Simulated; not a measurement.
# Structure relaxation of InP

Method: DFT PBE, scalar-relativistic, plane waves, PAW. Cutoff 420 eV, Γ-centred k mesh, Gaussian smearing, no spin polarisation in the final step.

This is the end of a relaxation of cell and atoms.

```yaml
crystal:
  lattice:
    - [4.20628, 0.00000, 0.00000]
    - [-2.10314, 3.64274, 0.00000]
    - [0.00000, 0.00000, 6.90505]
  atoms:
    - { symbol: In, position: [0.66667, 0.33333, 0.50017] }
    - { symbol: In, position: [0.33333, 0.66667, 0.00017] }
    - { symbol: P, position: [0.66667, 0.33333, 0.87483] }
    - { symbol: P, position: [0.33333, 0.66667, 0.37483] }
```

Energies over the elements count from the elements' standard structures at the same level, with no empirical corrections.

(1) What space group does it have?

(2) How far does it lie from the elements in energy?

(3) Is it a metal?

## Answers

(1) P6_3mc (No. 186). Conventional cell: a = 4.206 Å, c = 6.905 Å. In is coordinated by 4 P at 2.58–2.59 Å; P has 4 In at 2.58–2.59 Å.

(2) -0.239 eV/atom.

(3) No, the gap on the 12×12×6 mesh is 0.50 eV.

The final run used a 12×12×6 mesh on its 4-atom cell and 0.02 eV smearing.

This wurtzite form isn't the usual stable structure of the compound.

Cost: 3 runs of about 0.63 core-minutes in all, on Intel Xeon 6975P-C (Granite Rapids) (shared hosts).